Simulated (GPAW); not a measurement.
Runs of GPAW 26.7.0 on AsRu. Symmetry: Pnma, No. 62, orthorhombic system. Conventional cell: a = 5.732 Å, b = 3.343 Å, c = 6.369 Å, α = 90.00°, β = 90.00°, γ = 90.00°. Around Ru (site symmetry m) lie 6 As at 2.44 to 2.60 Å. Around As (site symmetry m) lie 6 Ru at 2.44 to 2.60 Å. The cell is a database's computed one.

| task | level | potentials or basis | k mesh | cutoff (eV) | maxiter | band path | band points | convergence | mesh quality | gap on the mesh (eV) | pressure (GPa) | largest force (eV/Å) |
| --- | --- | --- | --- | --- | --- | --- | --- | --- | --- | --- | --- | --- |
| band structure | PBEsol | PAW data sets generated in the run's folder for this functional, pw | 3 × 5 × 3 | 600 | 150 | GXSYGZURTZ,YT,UX,SR | 100 | - | coarse | - | -3.8 | 0.12 |
| band structure | LDA | the program's PAW data sets (release 1.2.1) made for this functional, pw | 3 × 5 × 3 | 600 | 150 | GXSYGZURTZ,YT,UX,SR | 100 | - | coarse | - | (a) | 0.11 |
| single point | LDA | the program's PAW data sets (release 1.2.1) made for this functional, pw | 3 × 5 × 3 | 450 | 120 | - | - | default | coarse | none | -8.8 | 0.11 |
| band structure | r2SCAN | GPAW PAW data sets (gpaw-data 1.2.1), pw | 3 × 5 × 3 | 600 | 150 | GXSYGZURTZ,YT,UX,SR | 100 | - | coarse | - | -0.3 | 0.11 |
| single point | PBEsol | PAW data sets generated in the run's folder for this functional, pw | 5 × 8 × 4 | 600 | 150 | - | - | - | not flagged | none | (b) | 0.15 |

Alike in all rows: no spin polarisation; cell as given; smearing fermi-dirac 0.05 eV.

Q: Fill in the values left out.

A: (a) -7.9; (b) -3.7.

Caveats: some runs use coarse meshes; the cutoff is short for stress and forces, so pressures can be off by a GPa or more (some runs); the PAW data sets were made with another functional, which shifts forces and pressure a little (some runs).

A k mesh can miss the band edges, and the runs leave out spin-orbit coupling on As, Ru.

A gap of «none» marks a metal or a gap under the smearing width.

Not every run made on this cell is shown here.

Wall time of the runs with 8 atoms in the input: LDA single point, 99 s; LDA band structure, 11 min; PBEsol band structure, 11 min; PBEsol single point, 11 min; r2SCAN band structure, 21 min. They ran on one thread of Arm Neoverse V1 or Arm Neoverse V2. Each time covers all that its run computed. The hosts were shared with other jobs, which can slow a run.
